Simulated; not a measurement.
# SnP: response to strain, part 2 of 2

SnP is deformed so: equal xx and yy strain of +2 %. What stress and forces result, by LAPW, PAW and all-electron datasets made for the crystal?

DFT PBEsol; a database cell (COD). «Crystal datasets» are all-electron PAW datasets made for this crystal. The steps go on from the part before.

## Step 5: Datasets made for this crystal

Input file input.yaml:

```yaml
crystal:
  lattice:
    - [-1.95381, 1.95381, 2.9815]
    - [1.95381, -1.95381, 2.9815]
    - [1.95381, 1.95381, -2.9815]
  atoms:
    - { symbol: Sn, position: [0.0, 0.0, 0.0] }
    - { symbol: P, position: [0.428, 0.428, 0.0] }
kpoints:
  mp_grid: { grid: [13, 13, 13] }
scf:
  occupations: { method: fermi_dirac, width: 0.05 }
hamiltonian:
  xc: pbesol
  pseudopotentials: { kind: all_electron, datasets: crystal }
output:
  forces: true
  stress: true
  eigenvalues: true
  efg: { contact_densities: true }
```

On the command line:

```sh
$ dft run input.yaml --threads 1 --pin off --max-ram 3072MiB --backend cpu --events-out ev --progress --plain --runs-dir out
```

The program printed:

```text
hamiltonian.pseudopotentials.datasets: crystal makes datasets for this crystal and solves the spheres of its atoms anew in each pass: cutoff 240.0 eV, the density's 960.0 eV; for an error of 0.50 meV an atom under PBE, 1.0 meV for the cell; an energy difference from a run of another recipe may be off by several times the error for the cell, under r2SCAN by more, where some 0.1 meV an atom stays at smaller errors; P in spheres of 1.175 Å, 5 of its electrons in bands; Sn in spheres of 1.376 Å, 14 of its electrons in bands
Sn: output.efg is read without spin–orbit coupling, which moves field gradients at and beside such atoms by some per cent and up to a factor of two; PAW files take it under magnetization.noncollinear and magnetization.spin_orbit
Engine: dft
Pseudopotentials: kind: all_electron
Pseudopotential: Sn, paw, valence charge 14, recommended cutoff 240 eV (normal), Koelling and Harmon's equation, gaussian nucleus
Pseudopotential: P, paw, valence charge 5, recommended cutoff 240 eV (normal), Koelling and Harmon's equation, gaussian nucleus
Functional definition: PBEsol
  exchange = pbesol_x
  correlation = pbesol_c
Crystal: 2 atoms, lattice volume = 45.526 Å³
Basis set: ecut = 240 eV, 371 PW (Γ), exchange–correlation on 48×48×48 points (8 copies of the dense FFT grid, shifted against one another)
Bands: 14, of which v1, the nominal top of the filled ones, is band 10 counted from 1 (9 counted from 0)
Symmetry: 8 space group operations
Space group: I4mm (ITA 107), of the structure as read, at distance tolerance 3.6e-5 Å
k-points: 196 of 2197 (time reversal used)
Non-local potential: Sn, projectors of the file, l = 0: 1, l = 1: 1, l = 2: 2
Non-local potential: P, projectors of the file, l = 0: 1, l = 1: 1
PAW form: soft (Blöchl's): semilocal exchange-correlation on the pseudo side does not see the compensation charge
PAW one-centre angular grid: Sn, 590 points (default); XC on its mesh's 1863 points in the sphere
PAW one-centre angular grid: P, 110 points (default); XC on its mesh's 1939 points in the sphere
Initial density: superposition of atomic densities (neutral atoms: chi_scale 0, normalization atom)
Initial wavefunctions: pseudopotential atomic-orbital guess
Functional: x = pbesol(κ = 0.804, μ = 0.12345679012345678), c = pbesol(β = 0.046)
iter 1 solved again at ethr=3.07e-3 eV; its pass at ethr=1.00e-1 eV (dr2=5.84e-1 eV) is discarded
SCF iter   1: F=—  HF=-177308.601416 eV  |F-HF|=—  |Δ(HF+E_count)|=         —  Δρ=2.79e-2  dr2=5.99e-1  ethr=3.07e-3  ⟨swp⟩=3.2  Hψ=15144  notcnv=0
preconditioner: auto → Kerker (q_TF=auto, 2.359 Å⁻¹)  [metal: Δε(μ)=0.081 eV  Ē_g=17.735 eV  σ=0.050 eV  W_gap=0.38  n_scr=14 (ndim 8)  ℏωp=24.0 eV  f_vac=0.001  D(μ)=0.51/eV (n_scr^D=0)]
SCF iter   2: F=—  HF=-177308.495010 eV  |F-HF|=—  |Δ(HF+E_count)|=   1.06e-1  Δρ=1.64e-2  dr2=1.83e-1  ethr=3.07e-3  ⟨swp⟩=2.0  Hψ=5488  notcnv=0
iter 3 solved again at ethr=4.97e-5 eV; its pass at ethr=9.61e-4 eV (dr2=9.44e-3 eV) is discarded
SCF iter   3: F=—  HF=-177308.449959 eV  |F-HF|=—  |Δ(HF+E_count)|=   4.51e-2  Δρ=4.52e-3  dr2=9.51e-3  ethr=4.97e-5  ⟨swp⟩=2.0  Hψ=12019  notcnv=0
SCF iter   4: F=—  HF=-177308.447461 eV  |F-HF|=—  |Δ(HF+E_count)|=   2.50e-3  Δρ=2.14e-3  dr2=2.12e-3  ethr=4.97e-5  ⟨swp⟩=2.0  Hψ=4644  notcnv=0
SCF iter   5: F=—  HF=-177308.447099 eV  |F-HF|=—  |Δ(HF+E_count)|=   3.62e-4  Δρ=2.82e-4  dr2=4.70e-5  ethr=1.12e-5  ⟨swp⟩=2.0  Hψ=6141  notcnv=0
SCF iter   6: F=—  HF=-177308.447130 eV  |F-HF|=—  |Δ(HF+E_count)|=   3.14e-5  Δρ=1.06e-4  dr2=6.61e-6  ethr=2.48e-7  ⟨swp⟩=3.0  Hψ=6358  notcnv=0
SCF iter   7: F=—  HF=-177308.447128 eV  |F-HF|=—  |Δ(HF+E_count)|=   2.00e-6  Δρ=2.95e-5  dr2=5.51e-7  ethr=3.48e-8  ⟨swp⟩=3.0  Hψ=6420  notcnv=0
SCF iter   8: F=—  HF=-177308.447128 eV  |F-HF|=—  |Δ(HF+E_count)|=   1.32e-7  Δρ=1.61e-5  dr2=1.85e-7  ethr=2.90e-9  ⟨swp⟩=2.3  Hψ=4690  notcnv=0
SCF iter   9: F=-177308.447128 eV  HF=-177308.447128 eV  |F-HF|=1.51e-9  |Δ(HF+E_count)|=   2.58e-8  Δρ=3.87e-6  dr2=1.21e-8  ethr=9.74e-10  ⟨swp⟩=2.9  Hψ=4890  notcnv=0
SCF 1 converged in 9 iterations: F = -177308.447129 eV  dr2 = 1.21e-8
  Residual-converged pass: ⟨swp⟩=3.0  Hψ=6248  notcnv=0  max |occ|·‖R‖ = 4.8e-6 eV (tolerance 5.3e-6 eV)  dr2=1.14e-8  dr2_onsite=1.50e-9  max |Δocc| = 2.6e-9
SCF converged after 9 iterations
Free energy (F): -177308.447129 eV
Harris-Foulkes:  -177308.447129 eV  (|F-HF|=1.51e-9)
Internal energy: -177308.443007 eV  (E = F + TS)
E sigma→0 (E₀):  -177308.445068 eV
Entropy (-TS):   -0.004121 eV (-2.061 meV/atom)
Past the cutoff: the bands carry plane waves up to 1.75 times it, of which those up to 1.5 times it add -0.000261 eV an atom, each by itself; the spheres take 0.000463 eV an atom off the energy for waves past 1.75 times it
By the cutoff:   a pressure is off by up to 0.008 GPa (1.2 times the spheres' own share and the shells' term, over an atom's volume, and 0.004 GPa: a bound that held against runs at twice the plane waves)
Past the cutoffs: a stress includes 0.0016 GPa for waves and charges beyond them, in addition to the slope of what the spheres take
In the spheres:  the bands' charges fall short by 1.9e-7 e at most (sound up to 1e-3)
Fermi energy:    11.468620 eV
--- Per-component energies (eV) ---
  The terms above E_closure are by the made datasets' own strengths, without shells solved beside the bands.
--- Forces (eV/Å), atoms counted from 1 ---
  atom   1  Sn    -0.00000000    -0.00000000    -0.43785397
  atom   2  P      0.00000000     0.00000000     0.43785457
  max |Σ_I F_I| component: 6.01e-7 eV/Å
--- Stress (GPa, compression-positive) ---
       -5.103350       0.000000      -0.000000
        0.000000      -5.103350       0.000000
       -0.000000       0.000000       1.748424
  P = ⅓ Tr σ = -2.8194 GPa (-28.194 kbar)
--- PAW observables at the nuclei: V_zz in 10²¹ V/m², potentials from the cell's mean, atoms counted from 1 ---
  atom   1  Sn V_zz =    -8.535767   η = 0.0000   by run symmetry: allowed
            electrostatic potential = -8170.275039 V   contact ρ = 1234511.949920 e/Å³
  atom   2  P  V_zz =    -2.409598   η = 0.0000   by run symmetry: allowed
            electrostatic potential = -1495.218020 V   contact ρ = 15980.864425 e/Å³
--- Band table (eV; the first three rows and the last of 196) ---
  k-point 0: bands = ["-9.9223", "-9.9117", "-9.9054", "-9.8913", "-9.8913", "-1.3554", "9.4045", "10.2242", "10.2242", "10.3773", "15.9540", "15.9633"]
  k-point 1: bands = ["-9.9217", "-9.9088", "-9.9071", "-9.8923", "-9.8896", "-1.2532", "8.4711", "10.0340", "10.1868", "11.3350", "15.4306", "15.6573"]
  k-point 2: bands = ["-9.9218", "-9.9103", "-9.9011", "-9.8949", "-9.8848", "-0.9490", "7.4338", "9.5660", "9.7078", "12.6023", "14.3469", "15.0730"]
  k-point 195: bands = ["-9.9588", "-9.9216", "-9.8953", "-9.8595", "-9.8587", "1.1922", "4.3970", "7.4152", "8.4760", "9.0664", "14.5219", "18.6855"]
```

It took 22 s on 1 thread of Intel Xeon 6975P-C (Granite Rapids), shared host; peak memory 0.71 GiB.

Result: pressure -2.82 GPa; no gap; largest force 0.438 eV/Å; Vzz Sn1 -8.54 (η = 0.00), P2 -2.41 (η = 0.00) (10²¹ V/m²).

## Step 6: Side by side

Stress (GPa, compression positive):

| method | xx | yy | zz | yz | xz | xy |
| --- | --- | --- | --- | --- | --- | --- |
| LAPW | -5.10 | -5.10 | 1.75 | 0.00 | 0.00 | 0.00 |
| PAW | -5.11 | -5.11 | 1.76 | 0.00 | 0.00 | 0.00 |
| crystal datasets | -5.10 | -5.10 | 1.75 | 0.00 | 0.00 | 0.00 |

Forces (eV/Å):

| atom | LAPW x | LAPW y | LAPW z | PAW x | PAW y | PAW z | crystal datasets x | crystal datasets y | crystal datasets z |
| --- | --- | --- | --- | --- | --- | --- | --- | --- | --- |
| Sn1 | 0.000 | 0.000 | -0.438 | 0.000 | 0.000 | -0.440 | 0.000 | 0.000 | -0.438 |
| P2 | 0.000 | 0.000 | 0.438 | 0.000 | 0.000 | 0.440 | 0.000 | 0.000 | 0.438 |

| method | pressure (GPa) | largest force (eV/Å) | Vzz Sn1 (10²¹ V/m²) | Vzz P2 (10²¹ V/m²) | SCF cycles, all passes |
| --- | --- | --- | --- | --- | --- |
| LAPW | -2.82 | 0.438 | – | – | 9 |
| PAW | -2.82 | 0.440 | -8.47 | -2.42 | 7 |
| crystal datasets | -2.82 | 0.438 | -8.54 | -2.41 | 9 |

## Step 7: What came out

What follows sums up all 2 parts.

| quantity | value |
| --- | --- |
| pressure | LAPW -2.82, PAW -2.82, crystal datasets -2.82 GPa |
| largest shear or deviatoric stress (LAPW) | 4.57 GPa |

**Reading.** The largest part of the stress beyond the pressure is 4.57 GPa in size, in the zz component; the atoms are carried along and not relaxed. No run of the undeformed cell stands beside it, so the pressure holds what the given cell had before the change. PAW: stress within 0.01 GPa of LAPW, forces within 2 meV/Å. Crystal datasets: stress within 0.01 GPa of LAPW, forces within 1 meV/Å.
